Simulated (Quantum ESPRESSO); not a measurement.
# CsCaF3 under changes of volume

One of the cells (18.476 Å³/atom); the others are scaled copies at fixed shape and fractional positions:

```
Cs Ca F
1.0
     4.52053    0.00000    0.00000
     0.00000    4.52053    0.00000
     0.00000    0.00000    4.52053
Cs Ca F
1 1 3
Direct
  0.00000 0.00000 0.00000
  0.50000 0.50000 0.50000
  0.50000 0.50000 0.00000
  0.50000 0.00000 0.50000
  0.00000 0.50000 0.50000
```

The cell comes from a database or a generator and needn't be the stable form of this composition.

- Program: Quantum ESPRESSO 7.5
- Functional: LDA
- Potentials or basis: GBRV 1.5 LDA
- Cutoff: 612 eV
- Density cutoff: 4898 eV
- k mesh: 6 × 6 × 6
- Occupations: fermi-dirac, width 0.05 eV
- Spin: no spin polarisation

```tsv
volume (Å³/atom)	energy over the lowest point (meV/atom)	pressure (GPa)	gap on the mesh (eV)
17.367	0.00	-1.0	7.20
17.737	3.60	-2.2	7.08
18.106	9.79	-3.2	6.95
18.476	?	?	?
18.845	28.77	-5.0	6.68
19.215	41.03	-5.7	6.56
19.584	54.85	-6.3	6.44
```

Problem. What does the run at 18.476 Å³/atom give?

Solution. Energy over the lowest point 18.28 meV/atom; pressure -4.2 GPa; gap on the mesh 6.81 eV.

Worked out: A Birch-Murnaghan fit of order 3 (a polynomial in V^(-2/3)) to the other rows has its minimum at 17.10 Å³/atom, just outside them, with B0 = V·E''(V) = 65 GPa and B' = 4.8. It gives 18.28 meV/atom at 18.476 Å³/atom, against the run's 18.28, and -dE/dV = -4.1 GPa, against -4.2. A straight line through the other rows of the gap, of slope -6.4 eV per unit of ln V, gives 6.81 eV, against the run's 6.81.

Energies are extrapolated to zero smearing.

Caveats: spin-orbit coupling is left out, which moves the levels of the heavy elements.

A mesh can miss the band edges.

Timing: 7 timed runs behind this (LDA single point; inputs of 5 atoms) needed 14 to 19 s of wall time each (median 18 s), on 2 MPI ranks of Intel Xeon 6975P-C (Granite Rapids). Launch command: `OMP_NUM_THREADS=1 mpirun -n 2 pw.x -nk 2 -in pw.in > pw.out`. The hosts were shared with other jobs.
